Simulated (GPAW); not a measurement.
# InAs (F-43m) in GPAW: a series of runs, part 2 of 2

GPAW 26.7.0. Earlier steps stand in the parts before.

### Step 5. Equation of state, PBEsol+D3(BJ)

Input file run.py:

```python
from ase.calculators.mixing import SumCalculator
from ase.eos import EquationOfState
from ase.io import Trajectory, read
from ase.units import GPa
from dftd3.ase import DFTD3
from gpaw import GPAW, PW, setup_paths

setup_paths.insert(0, '.')

atoms = read('InAs.cif')

traj = Trajectory('eos.traj', 'w')
volumes, energies = [], []
for x in [0.94, 0.96, 0.98, 1.0, 1.02, 1.04, 1.06]:
    a = atoms.copy()
    a.set_cell(atoms.cell * x**(1 / 3), scale_atoms=True)
    calc = GPAW(mode=PW(600),
                xc='PBEsol',
                kpts={'size': (6, 6, 6), 'gamma': True},
                occupations={'name': 'fermi-dirac', 'width': 0.05},
                nbands=18,
                convergence={'density': 1e-05, 'energy': 1e-05},
                maxiter=150,
                txt=f'eos-{x:.2f}.txt')
    a.calc = SumCalculator([calc, DFTD3(method='pbesol', damping='d3bj')])
    energies.append(a.get_potential_energy())
    volumes.append(a.get_volume())
    p = -a.get_stress()[:3].mean() / GPa
    calc.write(f'eos-{x:.2f}.gpw')
    traj.write(a)
    print(f'{x:.2f} {volumes[-1]:10.4f} A^3 {energies[-1]:14.6f} eV {p:9.3f} GPa', flush=True)

v0, e0, B = EquationOfState(volumes, energies, eos='birchmurnaghan').fit()
print(f'V0 = {v0:.4f} A^3, E0 = {e0:.6f} eV, B0 = {B / GPa:.2f} GPa')
```

Input file InAs.cif:

```cif
data_InAs
_cell_length_a 4.26809653
_cell_length_b 4.26809653
_cell_length_c 4.26809653
_cell_angle_alpha 60.00000000
_cell_angle_beta 60.00000000
_cell_angle_gamma 60.00000000
_space_group_name_H-M_alt 'P1'
_space_group_name_Hall 'P 1'
_space_group_IT_number 1
loop_
_space_group_symop_operation_xyz
'x,y,z'
loop_
_atom_site_label
_atom_site_type_symbol
_atom_site_symmetry_multiplicity
_atom_site_Wyckoff_symbol
_atom_site_fract_x
_atom_site_fract_y
_atom_site_fract_z
_atom_site_occupancy
In1 In 1 a 0.0000000000 0.0000000000 0.0000000000 1
As1 As 1 a 0.7500000000 0.7500000000 0.7500000000 1
```

Potentials or basis: PAW data sets generated in the run's folder for this functional, pw.

The run is started by

```console
> gpaw-setup -f PBEsol As In
> OMP_NUM_THREADS=1 python run.py
```

Standard output:

```text
__  _  _
 | _ |_)|_||  |
 |__||  | ||/\| - 26.7.0

Input parameters:
  mode=PW(ecut=600.0),
  convergence={'density': 1e-05, 'energy': 1e-05},
  kpts=MonkhorstPack(size=(6, 6, 6), gamma=True),
  maxiter=150,
  nbands=18,
  occupations=Occupations(name='fermi-dirac', width=0.05),
  xc=XC(name='PBEsol')

Diagonalizing LCAO Hamiltonian
Converting LCAO to pw mode

                         As

       In

Atoms  # Å, Bohr magnetons
|   | symbol |        x |        y |        z |    initial magnetic moments |
|---|--------|----------|----------|----------|-----------------------------|
| 0 |     In | 0.000000 | 0.000000 | 0.000000 | ( 0.0000,  0.0000,  0.0000) |
| 1 |     As | 6.315619 | 3.646324 | 2.578341 | ( 0.0000,  0.0000,  0.0000) |

Unit cell  # Å
| periodic |        x |        y |        z |  lengths |    angles |
|----------|----------|----------|----------|----------|-----------|
|      yes | 4.210412 | 0.000000 | 0.000000 | 4.210412 | 60.000000 |
|      yes | 2.105206 | 3.646324 | 0.000000 | 4.210412 | 60.000000 |
|      yes | 2.105206 | 1.215441 | 3.437787 | 4.210412 | 60.000000 |

Number of symmetries: 24
Symmetry operations  # r_c * U_cc + t_c -> r_c
|    | kind |            matrix            |
|----|------|------------------------------|
|  0 |  E   |  1, 0, 0,  0, 1, 0,  0, 0, 1 |
|  1 |  σ   |  1, 0, 0,  0, 0, 1,  0, 1, 0 |
|  2 |  σ   |  1, 0,-1,  0, 1,-1,  0, 0,-1 |
|  3 |  C3  |  1, 0,-1,  0, 0,-1,  0, 1,-1 |
|  4 |  C3  |  1,-1, 0,  0,-1, 1,  0,-1, 0 |
|  5 |  σ   |  1,-1, 0,  0,-1, 0,  0,-1, 1 |
|  6 |  σ   |  0, 1, 0,  1, 0, 0,  0, 0, 1 |
|  7 |  C3  |  0, 1, 0,  0, 0, 1,  1, 0, 0 |
|  8 |  C2  |  0, 1,-1,  1, 0,-1,  0, 0,-1 |
|  9 |  S4  |  0, 1,-1,  0, 0,-1,  1, 0,-1 |
| 10 |  C3  |  0, 0, 1,  1, 0, 0,  0, 1, 0 |
| 11 |  σ   |  0, 0, 1,  0, 1, 0,  1, 0, 0 |
| 12 |  S4  |  0, 0,-1,  1, 0,-1,  0, 1,-1 |
| 13 |  C3  |  0, 0,-1,  0, 1,-1,  1, 0,-1 |
| 14 |  S4  |  0,-1, 1,  1,-1, 0,  0,-1, 0 |
| 15 |  C2  |  0,-1, 1,  0,-1, 0,  1,-1, 0 |
| 16 |  C3  |  0,-1, 0,  1,-1, 0,  0,-1, 1 |
| 17 |  S4  |  0,-1, 0,  0,-1, 1,  1,-1, 0 |
| 18 |  S4  | -1, 1, 0, -1, 0, 1, -1, 0, 0 |
| 19 |  C3  | -1, 1, 0, -1, 0, 0, -1, 0, 1 |
| 20 |  C3  | -1, 0, 1, -1, 1, 0, -1, 0, 0 |
| 21 |  S4  | -1, 0, 1, -1, 0, 0, -1, 1, 0 |
| 22 |  σ   | -1, 0, 0, -1, 1, 0, -1, 0, 1 |
| 23 |  C2  | -1, 0, 0, -1, 0, 1, -1, 1, 0 |

BZ-sampling:
  Number of BZ points: 216
  Number of IBZ points: 16

  Monkhorst-Pack size: [6, 6, 6]
  Monkhorst-Pack shift: [0.08333333333333333, 0.08333333333333333, 0.08333333333333333]

K-points  # in reciprocal-cell coordinates
|     |                                coordinates |     weight |
|-----|--------------------------------------------|------------|
[... 64 lines left out ...]
    Z:       33.0
    valence: 5
    core:    28
    charge:  0.0  # [|e|]
    compensation charges:
      type: gauss
      rc: 0.33  # [Å]
      lmax: 2
    cutoffs:
      filter: 1.87  # [Å]
      core: 2.96  # [Å]
    projectors
    | kind |    occ | energy [eV] | rcut [Å] |
    |------|--------|-------------|----------|
    |   4s |  2.000 |     -14.495 |    1.058 |
    |   4p |  3.000 |      -5.197 |    1.058 |
    |    s |        |      12.716 |    1.058 |
    |    p |        |      22.014 |    1.058 |
    |    d |        |       0.000 |    1.058 |

    Using partial waves for As as LCAO basis

Reference energy: -221362.052302  # eV

eigensolver:
  PPCG
  Converge bands: occupied
  niter=2

density mixing:
  MSR1-Mixer
  Pratt-step length: 0.05
  Maximum mixing coefficient: 0.75
  Old densities: 10
  SVD Regularization: 0.005
  Good broyden scale: 1.0
  Trust region scale: 1.0
  Backstep threshold: 4.0
  History deletion threshold: 6.0
  Fourier metric: weight=20.0, sigma=0.015

occupation numbers:
  Fermi-Dirac:
    width: 0.0500  # eV

poisson solver:
  ecut: 4800.0  # eV

xc functional:
  name: PBEsol with 2 nearest neighbor stencil

convergence criteria:
- Maximum integral of absolute [dens]ity change: 1e-05 electrons / valence electron
- Maximum [total energy] change in last 3 cyles: 1e-05 eV / valence electron
- Maximum integral of absolute [eigenst]ate change: 4e-08 eV^2 / valence electron
maximum number of iterations: 150

SCF iterations
|iter     | |      energy | eigst |  dens |
|---------|-|-------------|-------|-------|
|iter:   1| |   -8.901807 | -0.32 |       |
|iter:   2| |   -8.855576 | -2.36 | -1.18 |
|iter:   3| |   -8.663462 | -1.96 | -1.22 |
|iter:   4| |   -8.662139 | -3.37 | -1.83 |
|iter:   5| |   -8.662007 | -4.23 | -2.37 |
|iter:   6| |   -8.662029c| -5.73 | -3.16 |
|iter:   7| |   -8.662031c| -6.60 | -3.63 |
|iter:   8| |   -8.662031c| -8.21c| -4.65 |
|iter:   9| |   -8.662031c| -8.57c| -5.32c|

Converged in 9 steps
Energy contributions relative to reference atoms: (reference = -221362.052302)

Energy contributions:
  Kinetic:          28.397200
  Coulomb:         -25.722945
  Zero:              0.129569
  External:          0.000000
  Xc:              -11.465335
  Entropy:          -0.001041
  Spinorbit:         0.000000
  ----------------------------
  Free energy:      -8.662552
  Extrapolated:     -8.662031

dipole moment: (-23.805970, -13.744383, -9.718747)  # |e|*Ang

Fermi level: 5.261
Eigenvalues  # (at kpt = [0.000, 0.000, 0.000])
| band index |      eig [eV] | occ [0-2] |
|------------|---------------|-----------|
|          0 |        -9.152 |     2.000 |
|        ... |               |           |
|          2 |        -9.152 |     2.000 |
|          3 |        -9.003 |     2.000 |
|          4 |        -9.003 |     2.000 |
|          5 |        -6.987 |     2.000 |
|          6 |         5.167 |     1.734 |
|          7 |         5.215 |     1.426 |
[... 8 lines left out ...]
|         16 |        15.651 |     0.000 |
|         17 |        15.651 |     0.000 |

No gap
No difference between direct/indirect transitions

Stress tensor  # eV/Ang^3
|         x |         y |         z |
|-----------|-----------|-----------|
| -0.026083 |  0.000000 | -0.000000 |
|  0.000000 | -0.026083 |  0.000000 |
|  0.000000 |  0.000000 | -0.026083 |

# Writing to eos-0.96.gpw (mode='')
```

stdout:

```text
0.94    51.6792 A^3      -9.301744 eV     3.740 GPa
0.96    52.7787 A^3      -9.322228 eV     2.198 GPa
0.98    53.8783 A^3      -9.332724 eV     0.802 GPa
1.00    54.9778 A^3      -9.334047 eV    -0.455 GPa
1.02    56.0774 A^3      -9.327231 eV    -1.576 GPa
1.04    57.1770 A^3      -9.313120 eV    -2.576 GPa
1.06    58.2765 A^3      -9.292542 eV    -3.466 GPa
V0 = 54.5958 A^3, E0 = -9.334533 eV, B0 = 61.07 GPa
```

What came out:

| Item | Value |
| --- | --- |
| Equilibrium volume | 27.30 Å³/atom |
| Bulk modulus | 61 GPa |
| Pressure derivative of the bulk modulus | 4.5 |

Energy against volume, from the lowest point:
| volume (Å³/atom) | energy (meV/atom) |
| --- | --- |
| 25.840 | 16.13 |
| 26.389 | 5.88 |
| 26.939 | 0.66 |
| 27.489 | 0.00 |
| 28.039 | 3.41 |
| 28.588 | 10.46 |
| 29.138 | 20.75 |

### Step 6. Equation of state, WC

Edit run.py of step 5 so:

```diff
@@ -1,2 +1 @@
-from ase.calculators.mixing import SumCalculator
 from ase.eos import EquationOfState
@@ -4,3 +3,2 @@
 from ase.units import GPa
-from dftd3.ase import DFTD3
 from gpaw import GPAW, PW, setup_paths
@@ -9,3 +7,3 @@
 
-atoms = read('InAs.cif')
+atoms = read('InAs.xyz')
 
@@ -17,3 +15,3 @@
     calc = GPAW(mode=PW(600),
-                xc='PBEsol',
+                xc='WC',
                 kpts={'size': (6, 6, 6), 'gamma': True},
@@ -24,4 +22,4 @@
                 txt=f'eos-{x:.2f}.txt')
-    a.calc = SumCalculator([calc, DFTD3(method='pbesol', damping='d3bj')])
-    energies.append(a.get_potential_energy())
+    a.calc = calc
+    energies.append(a.get_potential_energy(force_consistent=True))
     volumes.append(a.get_volume())
```

Input file InAs.xyz:

```xyz
2
Lattice="0.0000000000 3.0180000000 3.0180000000 3.0180000000 0.0000000000 3.0180000000 3.0180000000 3.0180000000 0.0000000000" Properties=species:S:1:pos:R:3 pbc="T T T"
In     0.0000000000      0.0000000000      0.0000000000
As     4.5270000000      4.5270000000      4.5270000000
```

Potentials or basis: PAW data sets generated in the run's folder for this functional, pw.

The run is started by

```console
> gpaw-setup -f WC As In
> OMP_NUM_THREADS=1 python run.py
```

The run converged. Its results:

```
Equilibrium volume                      : 28.17 Å³/atom
Bulk modulus                            : 57 GPa
Pressure derivative of the bulk modulus : 4.5
```

Energy against volume, from the lowest point:
| volume (Å³/atom) | energy (meV/atom) |
| --- | --- |
| 25.840 | 39.74 |
| 26.389 | 22.26 |
| 26.939 | 10.16 |
| 27.489 | 2.90 |
| 28.039 | 0.00 |
| 28.588 | 0.99 |
| 29.138 | 5.46 |

### Step 7. Overview

```csv
task,level,potentials or basis,spin,data set,band path,band points,spin axis theta (degrees),spin axis phi (degrees),V0 of scaled cells (Å³/atom),B0 (GPa)
equation of state,PBE,"JTH PAW 2.0, PBE, pw",off,"As jth, In jth",-,-,-,-,-,-
band structure,AM05,"PAW data sets generated in the run's folder for this functional, pw","SOC, no magnetisation",-,"GXWKGLUWLK,UX",60,0,0,-,-
equation of state,PBEsol+D3(BJ),"PAW data sets generated in the run's folder for this functional, pw",off,-,-,-,-,-,27.30,61
equation of state,WC,"PAW data sets generated in the run's folder for this functional, pw",off,-,-,-,-,-,28.17,57
```

Alike in all rows: cell as given; k mesh 6 × 6 × 6; cutoff (eV) 600; smearing fermi-dirac 0.05 eV.

Caveats: the minimum lies near or beyond the end of the volumes run (some runs); the program truncates these outside data sets (some runs); spin-orbit coupling was added after a scalar SCF, so levels and gaps hold it while energy, forces, pressure and moments don't (some runs); this program's spin-orbit splittings come out too wide for heavy elements (some runs); this crystal is a semiconductor, whose small gap the functional closes, so the metal is an error of the method (some runs).

Total energies depend on the potentials used, so only differences within one code and one set of settings carry meaning.

### Step 8. Comparison with measurements

Step 3. Against the measured gap of InAs, 0.418 eV (direct; 4.2 K; a printed reference work, data compilation), the calculated 0.00 eV is off by -0.42 eV. The value is that of AM05, without temperature or zero-point motion. Semilocal functionals fall short of measured gaps as a rule.
